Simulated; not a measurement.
# KCuO2, a database entry at a rescaled volume

```
CELL_PARAMETERS angstrom
2.16355 5.78546 0.00000
2.16355 -5.78546 0.00000
0.00000 0.00000 -5.35770
ATOMIC_POSITIONS crystal
Cu 0.00590 0.99410 0.75000
Cu 0.99410 0.00590 0.25000
K 0.30050 0.69950 0.75000
K 0.69950 0.30050 0.25000
O 0.10490 0.89510 0.00000
O 0.89510 0.10490 0.50000
O 0.89510 0.10490 0.00000
O 0.10490 0.89510 0.50000
```

Single point with r2SCAN, collinear spin. Cutoff 500 eV, PAW datasets, 5×5×4 Γ-centred k mesh, fermi-dirac filling (width 0.1 eV).

The state carries no moments; the state need not be the lowest.

Problem. What is the band gap?

Solution. The gap is 1.28 eV, indirect or between spins (the least direct gap found is 1.68 eV).

Problem. What is the formation energy?

Solution. -1.14 eV an atom against the elements' usual phases (free molecules for gases, crystals otherwise, with no correction for O₂ or N₂), so it is bound against them; other compounds may still compete. Relaxing would lower it.

Problem. Which atom feels the largest force, and which way?

Solution. The largest is on Cu2 (and as large on other atoms): 1.97 eV/Å, components (0.00, 1.97, 0.00). It makes 131° with the line to a nearest neighbour, O6 at 1.76 Å.

Problem. What does the stress say?

Solution. The pressure is 2.1 GPa (compression positive), so with the atoms held at these fractions the cell would first expand; the forces are large, so a full relaxation may end otherwise. The principal stresses 0.4, 2.5, 3.3 GPa differ, so its shape would change too.

Origin: a database entry at a rescaled volume. Caveats: the input typed no starting moments; atoms or cell far from equilibrium.

The run behind this (8 atoms in its input) took 1.7 min (wall time) on one thread (processor not recorded). The program was a development build.
